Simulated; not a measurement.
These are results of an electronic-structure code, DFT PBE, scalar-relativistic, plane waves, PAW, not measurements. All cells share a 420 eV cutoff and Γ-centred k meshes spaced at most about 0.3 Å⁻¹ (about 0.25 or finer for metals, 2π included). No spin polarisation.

All energies are static (0 K, no zero-point motion).

Compare these two cells of ZrSeS, each relaxed at this level.

A. Space group P6/mmm (No. 191), hexagonal, a = 4.757 Å, c = 7.281 Å. Around Zr on its first site lie 6 Se at 2.75 Å; Zr on its second site has 6 S at 2.75 Å; Se has 3 Zr at 2.75 Å and 3 Se at 2.75 Å; around S lie 3 Zr at 2.75 Å and 3 S at 2.75 Å.

B. Space group Immm (No. 71), orthorhombic, a = 4.874 Å, b = 5.208 Å, c = 6.959 Å. Zr is surrounded by 2 S at 2.44 Å and 2 Se at 2.60 Å; Se has 2 Zr at 2.60 Å; around S lie 2 Zr at 2.44 Å.

Task: Which form is favoured at zero pressure, and by what margin per atom?

Result: B is lower, by 158 meV/atom. A has space group P6/mmm (No. 191), 23.8 Å³/atom and no gap on its mesh; B has space group Immm (No. 71), 29.4 Å³/atom and no gap. Counting S or Se atoms around Zr (for each partner element, those within 1.25 times its shortest distance or 1.15 times the sum of covalent radii, where it is the nearest in units of that sum or under 1.3), A has Zr 6 and B has Zr 4. Both come from invented guesses. The lowest form computed isn't among them: it has space group P3m1 (No. 156), 27.5 Å³/atom, is reached from a Materials Project cell and lies 0.93 eV/atom below the best shown.

No dispersion correction is applied, so the spacing and binding between layers, chains or molecules are poorly described (Immm), and this can change margins and order among such cells. The zero gap of Immm may come from the functional, which often closes small gaps. Cells relaxed within their symmetry can be saddle points. Some types were kept out of the candidates beforehand, so the set may lack a known form.
